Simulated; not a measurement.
**K3ScSi2O7 — quadrupolar parameters**

The cell is a Materials Project structure (computed, not necessarily an observed phase), taken as it stands.

```xyz
26
Lattice="5.6808 0.0000 0.0000 -2.8404 4.9197 0.0000 0.0000 0.0000 13.8442" Properties=species:S:1:pos:R:3 pbc="T T T"
K     2.8404    1.6399   12.5590
K     0.0000    0.0000   10.3832
K     0.0000    3.2798    1.2852
K     2.8404    1.6399    8.2073
K     0.0000    3.2798    5.6369
K     0.0000    0.0000    3.4611
Sc    0.0000    0.0000    0.0000
Sc    0.0000    0.0000    6.9221
Si    2.8404    1.6399    1.7866
Si    0.0000    3.2798   12.0576
Si    0.0000    3.2798    8.7087
Si    2.8404    1.6399    5.1355
O    -1.3485    4.0583   12.5656
O     0.0000    1.7227    8.2007
O     1.4919    0.8614    1.2786
O     2.8404    3.1970    5.6435
O     4.1889    0.8614    5.6435
O     4.1889    0.8614    1.2786
O    -1.3485    4.0583    8.2007
O     2.8404    3.1970    1.2786
O     0.0000    1.7227   12.5656
O     1.4919    0.8614    5.6435
O     1.3485    4.0583    8.2007
O     1.3485    4.0583   12.5656
O     0.0000    3.2798   10.3832
O     2.8404    1.6399    3.4611
```

Atoms are numbered from 1 in the order listed; like atoms form one site, named after its first atom.

Computed with an electronic-structure code: DFT, r2SCAN, plane waves and PAW, scalar-relativistic, 500 eV cutoff, Γ-centred 5×5×2 k-points, Fermi–Dirac smearing 0.02 eV.

C_Q = eQV_zz/h, which is 24.18 MHz for Q = 1 b and V_zz = 10²¹ V/m²; η = (V_xx − V_yy)/V_zz. Directions are in the Cartesian axes of the cell vectors above, for the atom listed; none is given where the gradient is under 0.02 or η is above 0.95.

Task: What field gradients does the calculation give at each kind of site?

Result: 

| site | first atom | first shell | V_zz (10²¹ V/m²) | η | direction of V_zz (x, y, z) |
| --- | --- | --- | --- | --- | --- |
| K1 | 1 | 9 O at 2.84–3.00 Å | 4.54 | 0.00 | 0.00 0.00 1.00 |
| K2 | 2 | 9 O at 2.78–3.28 Å | -4.52 | 0.00 | 0.00 0.00 1.00 |
| Sc | 7 | 6 O at 2.15 Å | -0.12 | 0.00 | 0.00 0.00 1.00 |
| Si | 9 | 4 O at 1.64–1.67 Å | 2.61 | 0.00 | 0.00 0.00 1.00 |
| O13 | 13 | 1 Si at 1.64 Å, 1 Sc at 2.15 Å, angle 161°; also 4 K at 2.78–3.00 Å | 5.55 | 0.08 | 0.79 -0.46 -0.40 |
| O25 | 25 | 2 Si at 1.67 Å, angle 180°; also 3 K at 3.28 Å | 9.36 | 0.00 | 0.00 0.00 1.00 |

An axis of threefold or higher order runs through K1, K2, Sc, Si and O25, so V_zz lies along it and η is zero. At O13 V_zz points along the line of its two bonds (within 4°).

The largest force is 0.4 eV/Å, so the atoms aren't at the calculated equilibrium and relaxing them would move these values.

The run took 57 s of wall time (57 s of CPU time) and 1.8 GiB at its peak, on 1 thread of Intel Xeon Platinum 8488C (Sapphire Rapids) (x86_64; 16 cores open to the job, memory cap 2.5 GiB, no GPU), a shared host with a load of 0.3 a core.
